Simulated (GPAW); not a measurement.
Runs of GPAW 26.7.0 on V. It takes space group Im-3m (No. 229, cubic). Conventional cell: a = 3.029 Å, b = 3.029 Å, c = 3.029 Å, α = 90.00°, β = 90.00°, γ = 90.00°. Around V (site symmetry m-3m) lie 8 V at 2.62 Å. 

```csv
level,U,pressure (GPa),moment (μB)
PBEsol+U,V d U = 2 eV,-5.2,(b)
PBEsol+U,V d U = 3 eV,0.9,0.92
PBEsol+U,V d U = 1 eV,-8.2,0.41
PBEsol,-,-10.7,0.00
PBEsol+U,V d U = 4 eV,15.9,(a)
PBEsol+U,V d U = 8 eV,72.8,2.78
PBEsol+U,V d U = 6 eV,58.8,2.63
```

Alike in all rows: task band structure; potentials or basis PAW data sets generated in the run's folder for this functional, pw; spin collinear, ferromagnetic start; cell as given; k mesh 12 × 12 × 12; cutoff (eV) 600; smearing fermi-dirac 0.05 eV.

Q: Estimate the missing entries.

A: (a) 1.47; (b) 0.62.

Caveats: the U is typed as a test and isn't derived for this compound (some runs); the pressure on the cell as given is tens of GPa (some runs).

Wall time of the runs: PBEsol band structure, 20 s; PBEsol+U band structure (6 runs), 20 to 25 s each. They ran on one thread of Intel Xeon 6975P-C (Granite Rapids). The times give a sense of scale, and aren't a controlled comparison. The hosts were shared with other jobs.
